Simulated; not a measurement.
# InS: further runs on a relaxed guess, part 3 of 4

This session takes a relaxed cell of InS and sets out to compute bands, density of states and charges, tighten the relaxation, compute its phonons and get its elastic tensor.

DFT PBE, scalar-relativistic, plane waves, PAW. The steps go on from the part before.

## Step 7: Phonon dispersion

Input file input.yaml:

```yaml
crystal:
  lattice:
    - [4.8817836589, 0.0, 0.0]
    - [0.0, 10.6855952846, 0.0]
    - [0.0, 0.0, 3.9989932104]
  atoms:
    - { symbol: In, position: [0.1212275753, 0.1205250274, 0.0] }
    - { symbol: In, position: [0.8787724247, 0.8794749726, 0.0] }
    - { symbol: In, position: [0.6212275753, 0.3794749726, 0.5] }
    - { symbol: In, position: [0.3787724247, 0.6205250274, 0.5] }
    - { symbol: S, position: [0.9451652345, 0.3446652694, 0.0] }
    - { symbol: S, position: [0.0548347655, 0.6553347306, 0.0] }
    - { symbol: S, position: [0.4451652345, 0.1553347306, 0.5] }
    - { symbol: S, position: [0.5548347655, 0.8446652694, 0.5] }
basis:
  ecutwfc: 420
kpoints:
  mp_grid: { grid: [6, 4, 8] }
hamiltonian:
  xc: pbe
scf:
  occupations: { method: fixed }
output:
  eigenvalues: true
phonons:
  method: dfpt
  dielectric: true
  rigid_motions: translations
  eigenvectors: true
  qmesh: [2, 1, 2]
  temperatures: { t_max: 1000, t_step: 100 }
  qpath:
    path:
      - [[0.0, 0.0, 0.0], [0.5, 0.0, 0.0], [0.5, 0.5, 0.0], [0.0, 0.5, 0.0], [0.0, 0.0, 0.0], [0.0, 0.0, 0.5], [0.5, 0.0, 0.5], [0.5, 0.5, 0.5], [0.0, 0.5, 0.5], [0.0, 0.0, 0.5]]
      - [[0.5, 0.0, 0.0], [0.5, 0.0, 0.5]]
      - [[0.0, 0.5, 0.0], [0.0, 0.5, 0.5]]
      - [[0.5, 0.5, 0.0], [0.5, 0.5, 0.5]]
    npoints: 8
```

Run with:

```bash
$ dft run input.yaml --threads 1 --pin off --max-ram 2560MiB --backend cpu --events-out ev --progress --plain --runs-dir out
```

The log of the run:

```text
Warning: phonons: the dynamical matrix that this run interpolates holds no multipole term above the dipole-dipole one, and a site of this crystal is no centre of inversion, so its interpolated transverse optical and acoustic branches and sound speeds can stay off near Gamma, and the density of states and the thermodynamics with them. What a run solves at a wave vector of phonons.qpoints, Gamma apart, where the deck admits one, is free of this, and under fd what a larger phonons.supercell samples
Warning: RAYON_NUM_THREADS=1 ignored (pool sized by the plan → 1); use --threads N
Engine: dft, aarch64-unknown-linux-gnu
Pseudopotentials: kind: paw
Pseudopotential: In, paw, valence charge 13, recommended cutoff 420 eV (normal), In.paw
Pseudopotential: S, paw, valence charge 6, recommended cutoff 420 eV (normal), S.paw
Functional definition: PBE
  parameter kappa = 0.804
  parameter beta = 0.06672455060314922
  exchange = pbe_x(kappa = kappa, mu = beta*pi^2/3)
  correlation = pbe_c(beta = beta)
Crystal: 8 atoms, lattice volume = 208.607 Å³
Basis set: ecut = 420 eV, 4095 PW (Γ), exchange–correlation on 72×144×60 points (8 copies of the dense FFT grid, shifted against one another)
Bands: 46, of which v1, the nominal top of the filled ones, is band 38 counted from 1 (37 counted from 0)
Symmetry: 8 space group operations
k-points: 100 of 192 (irreducible under 1 space group operation, time reversal used)
Non-local potential: In, projectors of the file, l = 0: 2, l = 1: 2, l = 2: 2, l = 3: 2
Non-local potential: S, projectors of the file, l = 0: 2, l = 1: 2, l = 2: 2
PAW form: soft (Blöchl's): semilocal exchange-correlation on the pseudo side does not see the compensation charge
PAW one-centre angular grid: In, 590 points (default); XC on 64 Gauss nodes
PAW one-centre angular grid: S, 110 points (default); XC on 64 Gauss nodes
Initial density: superposition of atomic densities (neutral atoms: chi_scale 0, normalization atom), corrected by the library's trained network
Initial wavefunctions: pseudopotential atomic-orbital guess
Functional: x = pbe(κ = 0.804, μ = 0.2195149727645171), c = pbe(β = 0.06672455060314922)
SCF iter   1: F=—  HF=-26003.743696 eV  |F-HF|=—  |Δ(HF+E_count)|=         —  Δρ=1.65e-3  dr2=1.10e-2  ethr=1.77e-3  ⟨swp⟩=5.0  Hψ=16080  notcnv=0  defer=564
preconditioner: auto → Resta (q_TF=auto, 2.306 Å⁻¹)  ε∞=3.9  [insulator: Δε(μ)=1.485 eV  Ē_g=13.260 eV  n_scr=42 (ndim 8)  ℏωp=22.4 eV  f_vac=0.001  ε∞_Penn≈3.9]
SCF iter   2: F=—  HF=-26003.741677 eV  |F-HF|=—  |Δ(HF+E_count)|=   2.02e-3  Δρ=6.93e-4  dr2=1.22e-3  ethr=1.45e-5  ⟨swp⟩=3.4  Hψ=9551  notcnv=0  defer=600
SCF iter   3: F=—  HF=-26003.741957 eV  |F-HF|=—  |Δ(HF+E_count)|=   2.79e-4  Δρ=2.51e-4  dr2=1.45e-4  ethr=1.61e-6  ⟨swp⟩=2.1  Hψ=6003  notcnv=0  defer=600
SCF iter   4: F=—  HF=-26003.742073 eV  |F-HF|=—  |Δ(HF+E_count)|=   1.17e-4  Δρ=5.88e-5  dr2=9.53e-6  ethr=1.91e-7  ⟨swp⟩=2.3  Hψ=6570  notcnv=0  defer=545
SCF iter   5: F=—  HF=-26003.742080 eV  |F-HF|=—  |Δ(HF+E_count)|=   6.56e-6  Δρ=2.01e-5  dr2=8.92e-7  ethr=1.25e-8  ⟨swp⟩=2.0  Hψ=7975  notcnv=0  defer=343
SCF iter   6: F=—  HF=-26003.742189 eV  |F-HF|=—  |Δ(HF+E_count)|=   1.09e-4  Δρ=3.98e-6  dr2=4.06e-8  ethr=1.17e-9  ⟨swp⟩=3.0  Hψ=8118  notcnv=0  defer=285
SCF iter   7: F=—  HF=-26003.742189 eV  |F-HF|=—  |Δ(HF+E_count)|=   5.67e-8  Δρ=1.35e-6  dr2=4.27e-9  ethr=5.35e-11  ⟨swp⟩=2.0  Hψ=8122  notcnv=0  defer=286
SCF iter   8: F=—  HF=-26003.742189 eV  |F-HF|=—  |Δ(HF+E_count)|=   2.26e-9  Δρ=3.19e-7  dr2=2.91e-10  ethr=5.62e-12  ⟨swp⟩=2.0  Hψ=8122  notcnv=0  defer=285
SCF iter   9: F=-26003.742189 eV  HF=-26003.742189 eV  |F-HF|=3.64e-12  |Δ(HF+E_count)|=  3.78e-10  Δρ=6.67e-8  dr2=1.20e-11  ethr=1.00e-12  ⟨swp⟩=13.5  Hψ=29628  notcnv=0
SCF 1 converged in 9 iterations: F = -26003.742189 eV  dr2 = 1.20e-11
DFPT response loops at Γ: preconditioner auto → Resta (q_TF=auto, 2.306 Å⁻¹)  ε∞=6.3 (no band partly filled); β = 1.00, the filter's whole step (`scf.mixing.beta` (0.50) is not read by the response loops at its default; to damp them type it under 1.00, their step now; it binds the ground state too); Broyden in place of MSR1
the run's response loops start from zero, take more passes and end by a threshold: the memory limit or budget leaves too little room for the subspace of the ground state's own states beside the solves, or none could be made (phonons.method)
WARN: field response: the 6×4×8 k-mesh looks too coarse for the field response at k = (0.3333, 0.0000, 0.0000), direct gap 1.746 eV: take ε∞, Z* and everything formed from them as unconverged in the mesh. The response there varies over an interband length of 2.47 Å as this mesh's differences read it, which a coarse mesh reads short; the mesh's real-space period, 29.3 Å, is under 14 times that, 34.5 Å: for the points inside a basis there was no room: the run's memory limit does not hold the making of the basis; else type a denser kpoints.mp_grid, and compare
```

It took 53 min on 1 thread of Arm Neoverse V1, shared host.

Time ran out before the run ended; nothing from it is used below.

## Step 8: Zone-centre modes

input.yaml, as its differences from that of step 7:

```diff
@@ -29,10 +29 @@
   eigenvectors: true
-  qmesh: [2, 1, 2]
-  temperatures: { t_max: 1000, t_step: 100 }
-  qpath:
-    path:
-      - [[0.0, 0.0, 0.0], [0.5, 0.0, 0.0], [0.5, 0.5, 0.0], [0.0, 0.5, 0.0], [0.0, 0.0, 0.0], [0.0, 0.0, 0.5], [0.5, 0.0, 0.5], [0.5, 0.5, 0.5], [0.0, 0.5, 0.5], [0.0, 0.0, 0.5]]
-      - [[0.5, 0.0, 0.0], [0.5, 0.0, 0.5]]
-      - [[0.0, 0.5, 0.0], [0.0, 0.5, 0.5]]
-      - [[0.5, 0.5, 0.0], [0.5, 0.5, 0.5]]
-    npoints: 8
```

Run with:

```bash
$ dft run input.yaml --threads 1 --pin off --max-ram 2560MiB --backend cpu --events-out ev --progress --plain --runs-dir out
```

The log of the run:

```text
Warning: RAYON_NUM_THREADS=1 ignored (pool sized by the plan → 1); use --threads N
Engine: dft, aarch64-unknown-linux-gnu
Pseudopotentials: kind: paw
Pseudopotential: In, paw, valence charge 13, recommended cutoff 420 eV (normal), In.paw
Pseudopotential: S, paw, valence charge 6, recommended cutoff 420 eV (normal), S.paw
Functional definition: PBE
  parameter kappa = 0.804
  parameter beta = 0.06672455060314922
  exchange = pbe_x(kappa = kappa, mu = beta*pi^2/3)
  correlation = pbe_c(beta = beta)
Crystal: 8 atoms, lattice volume = 208.607 Å³
Basis set: ecut = 420 eV, 4095 PW (Γ), exchange–correlation on 72×144×60 points (8 copies of the dense FFT grid, shifted against one another)
Bands: 46, of which v1, the nominal top of the filled ones, is band 38 counted from 1 (37 counted from 0)
Symmetry: 8 space group operations
k-points: 100 of 192 (irreducible under 1 space group operation, time reversal used)
Non-local potential: In, projectors of the file, l = 0: 2, l = 1: 2, l = 2: 2, l = 3: 2
Non-local potential: S, projectors of the file, l = 0: 2, l = 1: 2, l = 2: 2
PAW form: soft (Blöchl's): semilocal exchange-correlation on the pseudo side does not see the compensation charge
PAW one-centre angular grid: In, 590 points (default); XC on 64 Gauss nodes
PAW one-centre angular grid: S, 110 points (default); XC on 64 Gauss nodes
Initial density: superposition of atomic densities (neutral atoms: chi_scale 0, normalization atom), corrected by the library's trained network
Initial wavefunctions: pseudopotential atomic-orbital guess
Functional: x = pbe(κ = 0.804, μ = 0.2195149727645171), c = pbe(β = 0.06672455060314922)
SCF iter   1: F=—  HF=-26003.743696 eV  |F-HF|=—  |Δ(HF+E_count)|=         —  Δρ=1.65e-3  dr2=1.10e-2  ethr=1.77e-3  ⟨swp⟩=5.0  Hψ=16080  notcnv=0  defer=564
preconditioner: auto → Resta (q_TF=auto, 2.306 Å⁻¹)  ε∞=3.9  [insulator: Δε(μ)=1.485 eV  Ē_g=13.260 eV  n_scr=42 (ndim 8)  ℏωp=22.4 eV  f_vac=0.001  ε∞_Penn≈3.9]
SCF iter   2: F=—  HF=-26003.741677 eV  |F-HF|=—  |Δ(HF+E_count)|=   2.02e-3  Δρ=6.93e-4  dr2=1.22e-3  ethr=1.45e-5  ⟨swp⟩=3.4  Hψ=9551  notcnv=0  defer=600
SCF iter   3: F=—  HF=-26003.741957 eV  |F-HF|=—  |Δ(HF+E_count)|=   2.79e-4  Δρ=2.51e-4  dr2=1.45e-4  ethr=1.61e-6  ⟨swp⟩=2.1  Hψ=6003  notcnv=0  defer=600
SCF iter   4: F=—  HF=-26003.742073 eV  |F-HF|=—  |Δ(HF+E_count)|=   1.17e-4  Δρ=5.88e-5  dr2=9.53e-6  ethr=1.91e-7  ⟨swp⟩=2.3  Hψ=6570  notcnv=0  defer=545
SCF iter   5: F=—  HF=-26003.742080 eV  |F-HF|=—  |Δ(HF+E_count)|=   6.56e-6  Δρ=2.01e-5  dr2=8.92e-7  ethr=1.25e-8  ⟨swp⟩=2.0  Hψ=7975  notcnv=0  defer=343
SCF iter   6: F=—  HF=-26003.742189 eV  |F-HF|=—  |Δ(HF+E_count)|=   1.09e-4  Δρ=3.98e-6  dr2=4.06e-8  ethr=1.17e-9  ⟨swp⟩=3.0  Hψ=8118  notcnv=0  defer=285
SCF iter   7: F=—  HF=-26003.742189 eV  |F-HF|=—  |Δ(HF+E_count)|=   5.67e-8  Δρ=1.35e-6  dr2=4.27e-9  ethr=5.35e-11  ⟨swp⟩=2.0  Hψ=8122  notcnv=0  defer=286
SCF iter   8: F=—  HF=-26003.742189 eV  |F-HF|=—  |Δ(HF+E_count)|=   2.26e-9  Δρ=3.19e-7  dr2=2.91e-10  ethr=5.62e-12  ⟨swp⟩=2.0  Hψ=8122  notcnv=0  defer=285
SCF iter   9: F=-26003.742189 eV  HF=-26003.742189 eV  |F-HF|=3.64e-12  |Δ(HF+E_count)|=  3.78e-10  Δρ=6.67e-8  dr2=1.20e-11  ethr=1.00e-12  ⟨swp⟩=13.5  Hψ=29628  notcnv=0
SCF 1 converged in 9 iterations: F = -26003.742189 eV  dr2 = 1.20e-11
DFPT response loops at Γ: preconditioner auto → Resta (q_TF=auto, 2.306 Å⁻¹)  ε∞=6.3 (no band partly filled); β = 1.00, the filter's whole step (`scf.mixing.beta` (0.50) is not read by the response loops at its default; to damp them type it under 1.00, their step now; it binds the ground state too); Broyden in place of MSR1
the run's response loops start from zero, take more passes and end by a threshold: the memory limit or budget leaves too little room for the subspace of the ground state's own states beside the solves, or none could be made (phonons.method)
WARN: field response: the 6×4×8 k-mesh looks too coarse for the field response at k = (0.3333, 0.0000, 0.0000), direct gap 1.746 eV: take ε∞, Z* and everything formed from them as unconverged in the mesh. The response there varies over an interband length of 2.47 Å as this mesh's differences read it, which a coarse mesh reads short; the mesh's real-space period, 29.3 Å, is under 14 times that, 34.5 Å: for the points inside a basis there was no room: the run's memory limit does not hold the making of the basis; else type a denser kpoints.mp_grid, and compare
```

It took 18 min on 1 thread of Arm Neoverse V1, shared host.

The run hit its time limit, so its numbers aren't used.

[end of part 3 of 4]
